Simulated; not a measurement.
## LaLuO3 — coordination and ¹⁷O quadrupole coupling

Cell: a Materials Project structure (computed, not necessarily an observed phase), atoms as given.

Space group Pnma (No. 62); a = 5.9711, b = 8.3219, c = 5.7862 Å.

| site | Wyckoff | site symmetry | x | y | z |
| --- | --- | --- | --- | --- | --- |
| La | 4c | .m. | 0.9512 | 0.7500 | 0.0140 |
| Lu | 4b | -1 | 0.0000 | 0.5000 | 0.5000 |
| O9 | 8d | 1 | 0.3029 | 0.0618 | 0.6955 |
| O15 | 4c | .m. | 0.4518 | 0.2500 | 0.1167 |

One atom of each set is listed.

Level of theory: DFT, r2SCAN, plane waves and PAW, scalar-relativistic, 500 eV cutoff, Γ-centred 4×3×4 k-points, Fermi–Dirac smearing 0.02 eV.

Q(¹⁷O) = -25.58 mb.

Q: Order the O environments from the weakest to the strongest quadrupole coupling.
A. O15: 2 Lu at 2.21 Å, 2 La at 2.37–2.52 Å
B. O9: 2 Lu at 2.18–2.19 Å, 1 La at 2.39 Å; also 2 La at 2.75–3.00 Å

A: A (0.544 MHz, η = 0.52), B (1.52 MHz, η = 0.21).

At O9 V_zz stands upright on the plane through its three neighbours (within 7°). Like point charges on the first shell alone (each adding as 1/d³) would give the same order.

Without spin–orbit coupling the gradients at and beside Lu can be off by some per cent, at some sites by more.

The run behind this (20 atoms in its input) took 1.8 min of wall time on one thread of Intel Xeon Platinum 8375C (Ice Lake), with a peak memory of 1.5 GiB. Launch command: `dft run input.yaml --threads 1 --pin off --max-ram 2560MiB --backend cpu --events-out ev --progress --plain --runs-dir out`. The host was shared, and the program was a development build.
